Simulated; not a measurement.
# La3In (antiAuCu3): zero-pressure volume and bulk modulus with r²SCAN + D3(BJ)-ATM

Aim: take the cell of La3In (antiAuCu3) to zero pressure with r²SCAN + D3(BJ)-ATM, then fit an equation of state.

Method: DFT r²SCAN + D3(BJ)-ATM, scalar-relativistic, plane waves, PAW.

## Step 1: The starting structure

Symmetry: Pm-3m, No. 221, cubic system. The conventional cell has a = 5.085 Å, b = 5.085 Å, c = 5.085 Å, α = 90.00°, β = 90.00°, γ = 90.00°. La (site symmetry 4/mmm) has 8 La at 3.60 Å and 4 In at 3.60 Å as nearest neighbours. Around In (site symmetry m-3m) lie 12 La at 3.60 Å.

Structure file:

```
CELL_PARAMETERS angstrom
5.08540 0.00000 0.00000
0.00000 5.08540 0.00000
0.00000 0.00000 5.08540
ATOMIC_POSITIONS crystal
La 0.00000 0.50000 0.50000
La 0.50000 0.50000 0.00000
La 0.50000 0.00000 0.50000
In 0.00000 0.00000 0.00000
```

At PBE, an earlier run found -0.32 GPa for this cell of 32.879 Å³/atom (6×6×6 mesh), metallic.

## Step 2: At the given cell

input.yaml reads:

```yaml
crystal:
  lattice:
    - [5.085402317, 0.0, 0.0]
    - [0.0, 5.085402317, 0.0]
    - [0.0, 0.0, 5.085402317]
  atoms:
    - { symbol: La, position: [0.0, 0.5, 0.5] }
    - { symbol: La, position: [0.5, 0.5, 0.0] }
    - { symbol: La, position: [0.5, 0.0, 0.5] }
    - { symbol: In, position: [0.0, 0.0, 0.0] }
basis:
  ecutwfc: 500
  ecutrho_ratio: 4
kpoints:
  mp_grid: { grid: [6, 6, 6] }
hamiltonian:
  xc: r2scan
  dispersion: d3bjatm
scf:
  occupations: { method: gaussian, width: 0.05 }
output:
  forces: true
  stress: true
  eigenvalues: true
```

Run with:

```sh
$ dft run input.yaml --threads 4 --pin off --max-ram 6144MiB --backend cpu --events-out ev --progress --plain --runs-dir out
```

Further steps of the session: A step to a new volume; A step to a new volume; Volume × 0.98 of the new zero; Volume × 1.02 of the new zero; Volume × 0.96 of the new zero; Volume × 1.04 of the new zero.

What does the calculation give? Wanted: V0; B0; gap on the mesh; dispersion energy.

As calculated:

| quantity | value |
| --- | --- |
| V0 | 32.018 Å³/atom |
| B0 | 41 GPa |
| gap on the mesh | none (metal) |
| dispersion energy | -175 meV/atom |
| time in all | 25 s |

**Reading.** r²SCAN + D3(BJ)-ATM puts the minimum at 32.02 Å³/atom, -2.6 % from the cell given, which stood at -0.3 GPa under PBE, with a bulk modulus of 41 GPa. Against the measured lattice constant a of La3In, 5.0785 Å (powder; “Interstitial anionic electrons involved superconductivity and T-linear resistivity behavior in electride La3In”, 2024, arxiv:2410.10443), the calculated 5.041 Å is off by -0.7 %. The calculation is for 0 K without zero-point motion.

**Sources of the measured values.**

From “Interstitial anionic electrons involved superconductivity and T-linear resistivity behavior in electride La3In”, 2024, arxiv:2410.10443, for a powder of La3In: lattice constant a 5.0785 ± 0.0003 Å.

Run times: 8 of the runs behind this (inputs of 4 atoms) took 1.4 to 3.6 s of wall time each (median 3.6 s), on 4 threads of Arm Neoverse V2. Among them: PBE single point, 1.4 s. The hosts were shared, and the program was a development build.
